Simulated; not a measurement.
**Quadrupolar parameters in Na₂CrO₄**

The cell is a computed structure from the Materials Project (it need not be an observed phase), taken as it stands.

```cif
data_Na2CrO4
_symmetry_space_group_name_H-M 'Cmcm'
_symmetry_Int_Tables_number 63
_cell_length_a 5.8223
_cell_length_b 9.1233
_cell_length_c 7.0740
_cell_angle_alpha 90.000
_cell_angle_beta 90.000
_cell_angle_gamma 90.000
loop_
_atom_site_label
_atom_site_type_symbol
_atom_site_symmetry_multiplicity
_atom_site_Wyckoff_symbol
_atom_site_fract_x
_atom_site_fract_y
_atom_site_fract_z
Na1 Na 4 c 0.5000 0.3139 0.2500
Na3 Na 4 b 0.5000 0.0000 0.0000
Cr Cr 4 c 0.5000 0.6458 0.2500
O7 O 8 f 0.5000 0.2498 0.5618
O11 O 8 g 0.2311 0.0397 0.2500
```

One atom of each set is listed; the run and its k-mesh use a cell of 14 atoms with edges of 5.41, 5.41, 7.07 Å.

Computed with an electronic-structure code: DFT, r2SCAN, plane waves and PAW, scalar-relativistic, 500 eV cutoff, Γ-centred 4×4×3 k-points, Fermi–Dirac smearing 0.02 eV.

V_zz is the principal component of the electric field gradient with the largest magnitude, η = (V_xx − V_yy)/V_zz and C_Q = eQV_zz/h.

²³Na: I = 3/2, Q = 104.0 mb; ⁵³Cr: I = 3/2, Q = -150.0 mb; ¹⁷O: I = 5/2, Q = -25.58 mb. Quadrupole moments are those of Pyykkö's year-2017 table.

(1) Which values are expected at the nuclei?

## Answers

(1) 

```tsv
site	atoms	first shell	V_xx, V_yy, V_zz (10²¹ V/m²)	η	C_Q (MHz)
Na1	2	4 O at 2.28–2.46 Å; also 6 O at 2.95–3.25 Å	0.41, 1.12, -1.52	0.47	-3.83
Na3	2	6 O at 2.32–2.39 Å	-0.033, -0.34, 0.37	0.82	0.941
Cr	2	4 O at 1.64–1.66 Å	-0.018, -0.13, 0.15	0.76	-0.538
O7	4	1 Cr at 1.64 Å; also 2 Na at 2.28–2.32 Å	-1.09, -2.05, 3.14	0.31	-1.94
O11	4	1 Cr at 1.66 Å; also 4 Na at 2.39–2.95 Å	-0.92, -2.55, 3.48	0.47	-2.15
```

At O7 and O11 V_zz points along its bond to Cr (within 4°) in each case.

The largest force is 0.4 eV/Å, so the atoms aren't at the calculated equilibrium and relaxing them would move these values.

Run time: the run behind this (14 atoms in its input) needed 35 s (wall time) on one thread of Arm Neoverse V1. Command: `dft run input.yaml --threads 1 --pin off --max-ram 2560MiB --backend cpu --events-out ev --progress --plain --runs-dir out`. The host was shared, so the time is rough. The program was a development build.
